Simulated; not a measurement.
# TaAl₃: stiffness from a series of strains

```xyz
4
Lattice="-1.9206 1.9206 4.2701 1.9206 -1.9206 4.2701 1.9206 1.9206 -4.2701" Properties=species:S:1:pos:R:3 pbc="T T T"
Ta    0.0000    0.0000    4.2701
Al    0.0000    0.0000    0.0000
Al    0.0000    1.9206    2.1351
Al    1.9206    0.0000    2.1351
```

Atoms are numbered in the order listed.

The geometry is COD entry 4312726, unchecked; take it as a test cell.

No spin–orbit coupling, which matters for the heavy atoms here.

These are results of DFT, LDA, all-electron LAPW, scalar-relativistic, not measurements.

The runs use a Γ-centred 15×15×15 k mesh, Fermi–Dirac smearing of 0.05 eV, basis error target 1 meV/atom, no spin polarisation.

The strain is applied along the Cartesian axes of the cell as listed (γ is the engineering shear, twice εxy = εyz = εzx). Fractional coordinates are held (clamped ions).

σ is the change of stress from the unstrained cell, whose pressure is -4.87 GPa (positive in compression); in σ tension is positive, so slopes are stress–strain coefficients at that pressure. In a metal the k mesh adds noise.

Only quantities that a quadratic follows smoothly over the whole series are listed; rougher ones are left out.

```csv
γ,σxy (GPa),σyz (GPa)
-0.0200,-2.60,-2.06
0.0000,0.00,0.00
0.0100,1.29,1.02
0.0200,2.57,2.04
```

(1) Fit the series and read off the stiffness at zero strain.

(2) One run, at γ = -0.0100, is withheld. Predict its row.

Results:

(1) Least-squares fits y = p0 + p1 x + p2 x² to the rows give σxy (GPa): p1 = 129, p2 = -39; σyz (GPa): p1 = 102, p2 = -23.

(2) The fits give -1.30, -1.03; the run gave -1.30, -1.03.

Timing: 5 timed runs behind this (inputs of 4 atoms) took 3.1 to 10 min of wall time each (median 9.7 min), on one thread of Arm Neoverse V1 or Arm Neoverse V2. Launch command: `dft run input.yaml --threads 1 --pin off --max-ram 4096MiB --backend cpu --events-out ev --progress --plain --runs-dir out`. The hosts were shared with other jobs. The program was a development build.
